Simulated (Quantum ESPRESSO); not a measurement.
# SiC (Moissanite 3C) (F-43m) in Quantum ESPRESSO: a series of runs, part 2 of 3

Quantum ESPRESSO 7.5.

## 3. Wannier functions, LDA

File pw.in:

```
&CONTROL
  calculation = 'scf'
  prefix = 'pwscf'
  outdir = './tmp'
  pseudo_dir = './pseudo'
  tprnfor = .true.
  tstress = .true.
  disk_io = 'low'
/
&SYSTEM
  ibrav = 0
  nat = 2
  ntyp = 2
  ecutwfc = 82
  nbnd = 9
  occupations = 'smearing'
  smearing = 'fd'
  degauss = 0.00367493
/
&ELECTRONS
  conv_thr = 4d-10
  electron_maxstep = 120
  mixing_beta = 0.5
/
ATOMIC_SPECIES
Si    28.0850 Si.upf
C     12.0110 C.upf
CELL_PARAMETERS angstrom
   0.0000000000    2.1790000000    2.1790000000
   2.1790000000    0.0000000000    2.1790000000
   2.1790000000    2.1790000000    0.0000000000
ATOMIC_POSITIONS crystal
Si     0.0000000000    0.0000000000    0.0000000000
C      0.7500000000    0.7500000000    0.7500000000
K_POINTS automatic
6 6 6 0 0 0
```

nscf.in is that of step 2.

File pw2wan.in:

```
&INPUTPP
  prefix = 'pwscf'
  outdir = './tmp'
  seedname = 'w'
  write_mmn = .true.
  write_amn = .true.
/
```

bands.in is that of step 2.

Changes to w.win since step 2:

```diff
@@ -7,3 +7,3 @@
 dis_conv_tol = 1.0d-9
-num_iter = 1200
+num_iter = 0
 search_shells = 100
```

Potentials or basis: PseudoDojo 0.4.1 SR LDA standard.

Launch:

```
OMP_NUM_THREADS=1 pw.x -in pw.in > pw.out
OMP_NUM_THREADS=1 pw.x -in nscf.in > nscf.out
wannier90.x -pp w
OMP_NUM_THREADS=1 pw2wannier90.x -in pw2wan.in > pw2wan.out
wannier90.x w
OMP_NUM_THREADS=1 pw.x -in bands.in > bands.out
```

pw.out:

```text
This program is part of the open-source Quantum ESPRESSO suite
     for quantum simulation of materials; please cite
[... 9 lines left out ...]
     --------------------
     sticks:   dense  smooth     PW     G-vecs:    dense   smooth      PW
     Sum         769     769    241                14067    14067    2421

     Using Slab Decomposition

     bravais-lattice index     =            0
     lattice parameter (alat)  =       5.8233  a.u.
     unit-cell volume          =     139.6363 (a.u.)^3
     number of atoms/cell      =            2
     number of atomic types    =            2
     number of electrons       =         8.00
     number of Kohn-Sham states=            9
     kinetic-energy cutoff     =      82.0000  Ry
     charge density cutoff     =     328.0000  Ry
     scf convergence threshold =      4.0E-10
     mixing beta               =       0.5000
     number of iterations used =            8  plain     mixing
     Exchange-correlation= SLA  PW   NOGX NOGC
                           (   1   4   0   0   0   0   0)

     celldm(1)=   5.823326  celldm(2)=   0.000000  celldm(3)=   0.000000
     celldm(4)=   0.000000  celldm(5)=   0.000000  celldm(6)=   0.000000

     crystal axes: (cart. coord. in units of alat)
               a(1) = (   0.000000   0.707107   0.707107 )
               a(2) = (   0.707107   0.000000   0.707107 )
               a(3) = (   0.707107   0.707107   0.000000 )

     reciprocal axes: (cart. coord. in units 2 pi/alat)
               b(1) = ( -0.707107  0.707107  0.707107 )
               b(2) = (  0.707107 -0.707107  0.707107 )
               b(3) = (  0.707107  0.707107 -0.707107 )

[... 67 lines left out ...]
     estimated scf accuracy    <       0.45729731 Ry
[... 43 lines left out ...]
     iteration #  8     ecut=    82.00 Ry     beta= 0.50
     Davidson diagonalization with overlap
     ethr =  2.78E-10,  avg # of iterations =  2.1

     End of self-consistent calculation

          k = 0.0000 0.0000 0.0000 (  1807 PWs)   bands (ev):

    -6.0678   9.2599   9.2599   9.2599  15.5448  16.4573  16.4573  16.4573
    23.7523

          k = 0.1179 0.1179-0.1179 (  1769 PWs)   bands (ev):
[... 31 lines left out ...]
    -2.9044   2.3345   6.0477   8.1010  14.8724  16.9252  17.5572  19.7563
    22.5758

          k = 0.0000-0.2357 0.2357 (  1759 PWs)   bands (ev):

    -4.6471   5.3839   6.8060   8.8792  16.1866  16.8060  17.2192  18.0922
    20.6057

          k = 0.4714 0.0000-0.0000 (  1752 PWs)   bands (ev):
[... 11 lines left out ...]
    -1.3659   2.2126   3.5916   7.0759  13.0166  18.3237  19.9188  20.6499
    22.0131

          k =-0.7071 0.0000 0.0000 (  1724 PWs)   bands (ev):

    -0.9641   1.4315   6.0596   6.0596  10.5815  13.4551  23.0716  23.0716
    23.8066

          k =-0.2357-0.4714 0.7071 (  1750 PWs)   bands (ev):
[... 6 lines left out ...]
    -1.3463   1.8633   4.5295   6.1182  14.3122  17.0701  19.4357  20.4280
    21.9999

          k =-0.7071 0.2357 0.0000 (  1742 PWs)   bands (ev):

    -0.7859   1.9439   4.7228   4.8523  13.2047  16.2316  19.9854  21.3075
    23.2140

     the Fermi energy is     9.9210 ev

!    total energy              =     -20.63246807 Ry
     estimated scf accuracy    <          2.2E-10 Ry
     smearing contrib. (-TS)   =      -0.00000001 Ry
     internal energy E=F+TS    =     -20.63246807 Ry

     The total energy is F=E-TS. E is the sum of the following terms:
     one-electron contribution =       5.54193645 Ry
     hartree contribution      =       2.31388712 Ry
     xc contribution           =      -7.55706987 Ry
     ewald contribution        =     -20.93122177 Ry

     convergence has been achieved in   8 iterations

     Forces acting on atoms (cartesian axes, Ry/au):

     atom    1 type  1   force =    -0.00000000   -0.00000000    0.00000000
     atom    2 type  2   force =     0.00000000    0.00000000   -0.00000000

     Total force =     0.000000     Total SCF correction =     0.000000

     Computing stress (Cartesian axis) and pressure

          total   stress  (Ry/bohr**3)                   (kbar)     P=      -49.26
  -0.00033486  -0.00000000   0.00000000          -49.26       -0.00        0.00
   0.00000000  -0.00033486   0.00000000            0.00      -49.26        0.00
  -0.00000000   0.00000000  -0.00033486           -0.00        0.00      -49.26

=------------------------------------------------------------------------------=
   JOB DONE.
=------------------------------------------------------------------------------=
```

nscf.out:

```text
This program is part of the open-source Quantum ESPRESSO suite
     for quantum simulation of materials; please cite
         "P. Giannozzi et al., J. Phys.:Condens. Matter 21 395502 (2009);
         "P. Giannozzi et al., J. Phys.:Condens. Matter 29 465901 (2017);
         "P. Giannozzi et al., J. Chem. Phys. 152 154105 (2020);
     in publications or presentations arising from this work. More details at

[... 84 lines left out ...]

     Number of k-points >= 100: set verbosity='high' to print the bands.

     the Fermi energy is     9.9210 ev
     (compare with:     9.9210 eV, computed in scf)

=------------------------------------------------------------------------------=
   JOB DONE.
=------------------------------------------------------------------------------=
```

w-pp.out:

```text
b_k Directions (Ang^-1)                          |
 |                           -----------------------                          |
 |            No.           x           y           z                         |
 |            ---        --------------------------------                     |
 |             1         0.240293    0.240293   -0.240293                     |
 |             2         0.240293   -0.240293    0.240293                     |
 |             3        -0.240293    0.240293    0.240293                     |
 |             4         0.240293    0.240293    0.240293                     |
 +----------------------------------------------------------------------------+

 *============================================================================*

 Starting a new Wannier90 calculation ...

 Exiting... w.nnkp written.
```

Hardware: 1 thread of Arm Neoverse V2, shared host.

What came out:

```yaml
Free_energy: -280.7190 eV
Pressure: -4.9 GPa
Band_gap_on_the_k_mesh: 1.32 eV, indirect (least direct gap 4.52 eV)
Band_gap_along_the_path: 1.32 eV, indirect (least direct gap 4.52 eV)
Total_Wannier_spread: 10.14 Å² over 8 functions
RMS_miss_of_the_Wannier_bands: 0.018 eV
```

Levels at the corners of the path, in eV from the valence-band top:
```
point  band 2  band 3  band 4  band 5  band 6  band 7
    Γ    0.00    0.00    0.00    6.28    7.20    7.20
    X   -7.83   -3.20   -3.20    1.32    4.20   13.81
    W   -7.05   -5.02   -4.72    5.15    9.33    9.37
    K   -7.30   -5.58   -2.61    3.05    7.66   11.71
    Γ    0.00    0.00    0.00    6.28    7.20    7.20
    L   -8.57   -1.06   -1.06    5.38    7.15    7.15
    U   -7.30   -5.58   -2.61    3.05    7.66   11.71
    W   -7.05   -5.02   -4.72    5.15    9.33    9.37
    L   -8.57   -1.06   -1.06    5.38    7.15    7.15
    K   -7.30   -5.58   -2.61    3.05    7.66   11.71
    U   -7.30   -5.58   -2.61    3.05    7.66   11.71
    X   -7.83   -3.20   -3.20    1.32    4.20   13.81
```

Wannier functions:
```csv
function,nearest atom,distance (Å),spread (Å²),on-site energy from the reference level (eV)
1,1 Si,0.00,1.32,0.73
2,1 Si,0.00,1.51,4.51
3,1 Si,0.00,1.51,4.51
4,1 Si,0.00,1.51,4.51
5,2 C,0.00,1.15,-6.07
6,2 C,0.00,1.05,0.04
7,2 C,0.00,1.05,0.04
8,2 C,0.00,1.05,0.04
```

Parts of the spread (Å²): invariant 5.36, diagonal 0.013, off-diagonal 4.77, total 10.14. Against the direct bands the interpolation misses by 18 meV (root mean square) and 96 meV at most, for states up to 1 eV over the reference level.

## 4. Wannier functions, LDA

pw.in is that of step 3.

nscf.in is that of step 3.

Edit pw2wan.in of step 3 so:

```diff
@@ -6,2 +6,6 @@
   write_amn = .true.
+  scdm_proj = .true.
+  scdm_entanglement = 'erfc'
+  scdm_mu = 14.58
+  scdm_sigma = 2
 /
```

bands.in is that of step 3.

Changes to w.win since step 3:

```diff
@@ -2,8 +2,5 @@
 num_bands = 16
-guiding_centres = true
-dis_froz_max = 12.58
-dis_num_iter = 600
-dis_mix_ratio = 0.5
-dis_conv_tol = 1.0d-9
-num_iter = 0
+auto_projections = true
+dis_num_iter = 0
+num_iter = 1200
 search_shells = 100
@@ -17,6 +14,2 @@
 mp_grid = 6 6 6
-begin projections
-Si: s;p
-C: s;p
-end projections
 begin unit_cell_cart
```

Potentials or basis: PseudoDojo 0.4.1 SR LDA standard.

Launch:

```
OMP_NUM_THREADS=1 pw.x -in pw.in > pw.out
OMP_NUM_THREADS=1 pw.x -in nscf.in > nscf.out
wannier90.x -pp w
OMP_NUM_THREADS=1 pw2wannier90.x -in pw2wan.in > pw2wan.out
wannier90.x w
OMP_NUM_THREADS=1 pw.x -in bands.in > bands.out
```

pw.out:

```text
This program is part of the open-source Quantum ESPRESSO suite
     for quantum simulation of materials; please cite
[... 9 lines left out ...]
     --------------------
     sticks:   dense  smooth     PW     G-vecs:    dense   smooth      PW
     Sum         769     769    241                14067    14067    2421

     Using Slab Decomposition

     bravais-lattice index     =            0
     lattice parameter (alat)  =       5.8233  a.u.
     unit-cell volume          =     139.6363 (a.u.)^3
     number of atoms/cell      =            2
     number of atomic types    =            2
     number of electrons       =         8.00
     number of Kohn-Sham states=            9
     kinetic-energy cutoff     =      82.0000  Ry
     charge density cutoff     =     328.0000  Ry
     scf convergence threshold =      4.0E-10
     mixing beta               =       0.5000
     number of iterations used =            8  plain     mixing
     Exchange-correlation= SLA  PW   NOGX NOGC
                           (   1   4   0   0   0   0   0)

     celldm(1)=   5.823326  celldm(2)=   0.000000  celldm(3)=   0.000000
     celldm(4)=   0.000000  celldm(5)=   0.000000  celldm(6)=   0.000000

     crystal axes: (cart. coord. in units of alat)
               a(1) = (   0.000000   0.707107   0.707107 )
               a(2) = (   0.707107   0.000000   0.707107 )
               a(3) = (   0.707107   0.707107   0.000000 )

     reciprocal axes: (cart. coord. in units 2 pi/alat)
               b(1) = ( -0.707107  0.707107  0.707107 )
               b(2) = (  0.707107 -0.707107  0.707107 )
               b(3) = (  0.707107  0.707107 -0.707107 )

[... 67 lines left out ...]
     estimated scf accuracy    <       0.45729731 Ry
[... 43 lines left out ...]
     iteration #  8     ecut=    82.00 Ry     beta= 0.50
     Davidson diagonalization with overlap
     ethr =  2.78E-10,  avg # of iterations =  2.1

     End of self-consistent calculation

          k = 0.0000 0.0000 0.0000 (  1807 PWs)   bands (ev):

    -6.0678   9.2599   9.2599   9.2599  15.5448  16.4573  16.4573  16.4573
    23.7523

          k = 0.1179 0.1179-0.1179 (  1769 PWs)   bands (ev):
[... 31 lines left out ...]
    -2.9044   2.3345   6.0477   8.1010  14.8724  16.9252  17.5572  19.7563
    22.5758

          k = 0.0000-0.2357 0.2357 (  1759 PWs)   bands (ev):

    -4.6471   5.3839   6.8060   8.8792  16.1866  16.8060  17.2192  18.0922
    20.6057

          k = 0.4714 0.0000-0.0000 (  1752 PWs)   bands (ev):
[... 11 lines left out ...]
    -1.3659   2.2126   3.5916   7.0759  13.0166  18.3237  19.9188  20.6499
    22.0131

          k =-0.7071 0.0000 0.0000 (  1724 PWs)   bands (ev):

    -0.9641   1.4315   6.0596   6.0596  10.5815  13.4551  23.0716  23.0716
    23.8066

          k =-0.2357-0.4714 0.7071 (  1750 PWs)   bands (ev):
[... 6 lines left out ...]
    -1.3463   1.8633   4.5295   6.1182  14.3122  17.0701  19.4357  20.4280
    21.9999

          k =-0.7071 0.2357 0.0000 (  1742 PWs)   bands (ev):

    -0.7859   1.9439   4.7228   4.8523  13.2047  16.2316  19.9854  21.3075
    23.2140

     the Fermi energy is     9.9210 ev

!    total energy              =     -20.63246807 Ry
     estimated scf accuracy    <          2.2E-10 Ry
     smearing contrib. (-TS)   =      -0.00000001 Ry
     internal energy E=F+TS    =     -20.63246807 Ry

     The total energy is F=E-TS. E is the sum of the following terms:
     one-electron contribution =       5.54193645 Ry
     hartree contribution      =       2.31388712 Ry
     xc contribution           =      -7.55706987 Ry
     ewald contribution        =     -20.93122177 Ry

     convergence has been achieved in   8 iterations

     Forces acting on atoms (cartesian axes, Ry/au):

     atom    1 type  1   force =    -0.00000000   -0.00000000    0.00000000
     atom    2 type  2   force =     0.00000000    0.00000000   -0.00000000

     Total force =     0.000000     Total SCF correction =     0.000000

     Computing stress (Cartesian axis) and pressure

          total   stress  (Ry/bohr**3)                   (kbar)     P=      -49.26
  -0.00033486  -0.00000000   0.00000000          -49.26       -0.00        0.00
   0.00000000  -0.00033486   0.00000000            0.00      -49.26        0.00
  -0.00000000   0.00000000  -0.00033486           -0.00        0.00      -49.26

=------------------------------------------------------------------------------=
   JOB DONE.
=------------------------------------------------------------------------------=
```

w-pp.out:

```text
b_k Directions (Ang^-1)                          |
 |                           -----------------------                          |
 |            No.           x           y           z                         |
 |            ---        --------------------------------                     |
 |             1         0.240293    0.240293   -0.240293                     |
 |             2         0.240293   -0.240293    0.240293                     |
 |             3        -0.240293    0.240293    0.240293                     |
 |             4         0.240293    0.240293    0.240293                     |
 +----------------------------------------------------------------------------+

 *============================================================================*

 Starting a new Wannier90 calculation ...

 Exiting... w.nnkp written.
```

What came out:

- Free energy: -280.7190 eV
- Pressure: -4.9 GPa
- Band gap on the k mesh: 1.32 eV, indirect (least direct gap 4.52 eV)
- Band gap along the path: 1.32 eV, indirect (least direct gap 4.52 eV)
- Total Wannier spread: 16.77 Å² over 8 functions
- RMS miss of the Wannier bands: 0.039 eV

Levels at the corners of the path, in eV from the valence-band top:
```
point  band 2  band 3  band 4  band 5  band 6  band 7
    Γ    0.00    0.00    0.00    6.28    7.20    7.20
    X   -7.83   -3.20   -3.20    1.32    4.20   13.81
    W   -7.05   -5.02   -4.72    5.15    9.33    9.37
    K   -7.30   -5.58   -2.61    3.05    7.66   11.71
    Γ    0.00    0.00    0.00    6.28    7.20    7.20
    L   -8.57   -1.06   -1.06    5.38    7.15    7.15
    U   -7.30   -5.58   -2.61    3.05    7.66   11.71
    W   -7.05   -5.02   -4.72    5.15    9.33    9.37
    L   -8.57   -1.06   -1.06    5.38    7.15    7.15
    K   -7.30   -5.58   -2.61    3.05    7.66   11.71
    U   -7.30   -5.58   -2.61    3.05    7.66   11.71
    X   -7.83   -3.20   -3.20    1.32    4.20   13.81
```

Wannier functions:
| function | nearest atom | distance (Å) | spread (Å²) | on-site energy from the reference level (eV) |
| --- | --- | --- | --- | --- |
| 1 | 1 Si | 0.84 | 2.73 | 3.41 |
| 2 | 2 C | 0.52 | 1.46 | -2.55 |
| 3 | 2 C | 0.52 | 1.46 | -2.54 |
| 4 | 2 C | 0.52 | 1.46 | -2.55 |
| 5 | 1 Si | 0.84 | 2.73 | 3.41 |
| 6 | 1 Si | 0.84 | 2.73 | 3.41 |
| 7 | 2 C | 0.52 | 1.46 | -2.54 |
| 8 | 1 Si | 0.84 | 2.73 | 3.41 |

Parts of the spread (Å²): invariant 10.84, diagonal 0.591, off-diagonal 5.33, total 16.77. Against the direct bands the interpolation misses by 39 meV (root mean square) and 281 meV at most, for states up to 1 eV over the reference level.

(Continued in part 3 of 3.)
